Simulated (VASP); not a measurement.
The system is LiTaO3.

```
Ta O Li
1.0
     2.57700    1.48783    4.59433
    -2.57700    1.48783    4.59433
     0.00000   -2.97566    4.59433
Ta O Li
2 6 2
Direct
  0.49910 0.49910 0.49910
  0.99910 0.99910 0.99910
  0.13630 0.77357 0.38073
  0.77357 0.38073 0.13630
  0.38073 0.13630 0.77357
  0.88073 0.27357 0.63630
  0.63630 0.88073 0.27357
  0.27357 0.63630 0.88073
  0.21920 0.21920 0.21920
  0.71920 0.71920 0.71920
```

- Program: VASP 6.6.1
- Task: relaxation of cell and atoms
- Functional: LDA
- Potentials or basis: VASP PAW LDA potentials, release 64 (Ta_pv, O, Li_sv)
- Cutoff: 600 eV
- k mesh: 5 × 5 × 5
- Occupations: fermi-dirac, width 0.05 eV
- Spin: no spin polarisation

At the start: pressure -5.0 GPa; volume 10.57 Å³/atom.

Question: How do energy, volume and symmetry change on relaxing?

Answer: Over 30 steps the energy falls by 7.2 meV/atom and the volume is 10.17 Å³/atom (-3.8 %); space group R3c (No. 161, to 0.05 Å).

Step by step:
```csv
step,energy change (eV),largest force (eV/Å),pressure (GPa),volume (Å³)
1,0.0000,0.2629,-4.99,105.69
2,0.0062,0.5330,6.58,100.74
3,-0.0411,0.3051,0.29,103.26
4,-0.0573,0.1495,0.07,102.74
5,-0.0576,0.1623,0.06,102.64
6,-0.0639,0.1027,-0.38,102.56
7,-0.0681,0.0505,-1.06,102.45
8,-0.0702,0.0648,0.53,101.67
9,-0.0704,0.0437,0.15,101.86
10,-0.0710,0.0321,0.12,101.80
11,-0.0715,0.0330,0.06,101.68
12,-0.0717,0.0309,-0.07,101.72
13,-0.0719,0.0263,-0.36,101.81
14,-0.0719,0.0247,-0.34,101.80
15,-0.0721,0.0208,-0.27,101.78
16,-0.0722,0.0154,-0.13,101.72
17,-0.0721,0.0368,0.13,101.61
18,-0.0722,0.0202,-0.08,101.69
19,-0.0723,0.0179,-0.03,101.68
20,-0.0723,0.0126,0.11,101.64
21,-0.0723,0.0120,0.14,101.63
22,-0.0724,0.0108,0.08,101.65
23,-0.0724,0.0110,-0.03,101.69
24,-0.0724,0.0114,-0.01,101.69
25,-0.0724,0.0105,-0.01,101.69
26,-0.0724,0.0081,-0.01,101.69
27,-0.0724,0.0074,0.00,101.69
28,-0.0724,0.0082,0.02,101.70
29,-0.0724,0.0089,0.01,101.70
30,-0.0724,0.0043,-0.01,101.70
```

Final structure:
```xyz
10
Lattice="2.5380 1.4653 4.5578 -2.5380 1.4653 4.5578 0.0000 -2.9306 4.5578" Properties=species:S:1:pos:R:3 pbc="T T T"
Ta    0.0000    0.0000    6.8499
Ta    0.0000    0.0000    0.0132
O    -1.6425    0.1887    5.8851
O     0.9847    1.3281    5.8851
O     0.6579   -1.5168    5.8851
O     1.5533   -0.1372    8.1640
O    -0.6579    1.4138    8.1640
O    -0.8954   -1.2766    8.1640
Li    0.0000    0.0000    2.9631
Li    0.0000    0.0000    9.7998
```

Caveat: the cutoff is under 1.25 times the usual one of these potentials, so pressure, stress and relaxed cells hold a basis-set (Pulay) error.

The LDA cell relaxation behind this (10 atoms in its input) took 22 min of wall time on one MPI rank of Intel Xeon 6975P-C (Granite Rapids). Command: `mpirun -np 1 vasp_std > vasp.out`. The host was shared with other jobs.
